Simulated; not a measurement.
## One structure, 3 elements: BaSi, BaGe, BaSn

Plane-wave DFT with scalar-relativistic PAW potentials, cutoff 500 eV, Γ-centred meshes chosen by cell and gap, Gaussian smearing with energies taken to zero width. Every cell was relaxed (cell and atoms) in a run of its own, within the symmetry of its start. Functional: r2SCAN.

All members share space group Cmcm and the same sites; only the element on one set of sites changes (Si, Ge, Sn). Members needn't be the stable form of their composition. Energies over the elements, where given, are against the elements' standard states in the same functional (H₂, N₂, O₂ and halogens uncorrected, Hg as a solid). The first member:

Space group Cmcm (No. 63). a = 5.069 Å, b = 12.022 Å, c = 4.149 Å, α = 90.00°, β = 90.00°, γ = 90.00°
| atom | site | symmetry | x | y | z |
| --- | --- | --- | --- | --- | --- |
| Ba | 4c | m2m | 0.5000 | 0.3609 | 0.7500 |
| Si | 4c | m2m | 0.5000 | 0.0576 | 0.7500 |

| compound | V (Å³/atom) | a (Å) | b (Å) | c (Å) | energy over elements (eV/atom) |
| --- | --- | --- | --- | --- | --- |
| BaSi | 31.61 | 5.069 | 12.022 | 4.149 | -0.532 |
| BaSn | 39.96 | 5.370 | 12.636 | 4.712 | -0.848 |

Question: Predict the member with Ge.

Answer: V (Å³/atom) 33.14, a (Å) 5.081, b (Å) 12.076, c (Å) 4.321, energy over elements (eV/atom) -0.721. Interpolating linearly in period between Si and Sn would give 35.79 Å³/atom (8.0 % too large), with -0.690 eV/atom over the elements. Over the whole series the volume grows at each step down the group; all are metallic on the mesh; binding against the elements strengthens.

Spin-orbit coupling is left out, which matters for the bands of heavy elements. The smearing is narrow for a metal on this mesh.

Run times: 7 timed runs behind this took 3 s to 5.3 min of wall time each (median 23 s), on one thread of Arm Neoverse V1 (where recorded). Launch command of the longest: `dft run input.yaml --threads 1 --pin off --max-ram 2560MiB --backend cpu --events-out ev --progress --plain --runs-dir out`. Some hosts were shared, and the program was a development build.
